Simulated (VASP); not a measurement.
**Ti2Pd under changes of volume**

One of the cells (16.319 Å³/atom); the others are scaled copies at fixed shape and fractional positions:

```
Pd Ti
1.0
    -1.55523    1.55523    5.06029
     1.55523   -1.55523    5.06029
     1.55523    1.55523   -5.06029
Pd Ti
1 2
Cartesian
  0.0000 0.0000 0.0000
  0.0000 0.0000 6.6796
  0.0000 0.0000 3.4410
```

| Item | Value |
| --- | --- |
| Program | VASP 6.6.1 |
| Functional | PBE |
| Potentials or basis | VASP PAW PBE potentials, release 64 (Pd, Ti_sv) |
| Cutoff | 520 eV |
| k mesh | 12 × 12 × 12 |
| Occupations | fermi-dirac, width 0.05 eV |
| Spin | no spin polarisation |

| volume (Å³/atom) | energy over the lowest point (meV/atom) | pressure (GPa) | largest force (eV/Å) |
| --- | --- | --- | --- |
| 15.039 | ? | ? | ? |
| 15.359 | 24.90 | 9.2 | 0.878 |
| 15.679 | 10.04 | 5.6 | 0.803 |
| 16.319 | 0.00 | -0.5 | 0.673 |
| 16.639 | 3.52 | -3.1 | 0.618 |
| 16.959 | 11.99 | -5.4 | 0.568 |

Task: What does the run at 15.039 Å³/atom give?

Result: Energy over the lowest point 47.28 meV/atom; pressure 13.2 GPa; largest force 0.962 eV/Å.

Worked out: A Birch-Murnaghan fit of order 3 (a polynomial in V^(-2/3)) to the other rows has its minimum at 16.27 Å³/atom with B0 = V·E''(V) = 142 GPa and B' = 4.4 at fixed shape and positions, which overstates the stiffness. It gives 47.31 meV/atom at 15.039 Å³/atom, against the run's 47.28, and -dE/dV = 13.2 GPa, against 13.2.

Energies are extrapolated to zero smearing.

Timing: 6 timed runs behind this (PBE equation of state; inputs of 3 atoms) took 3.6 to 5.4 min of wall time each (median 4.1 min), on one MPI rank of Intel Xeon Platinum 8488C (Sapphire Rapids). Launch command: `mpirun -np 1 vasp_std > vasp.out`. The hosts were shared with other jobs, which can slow a run.
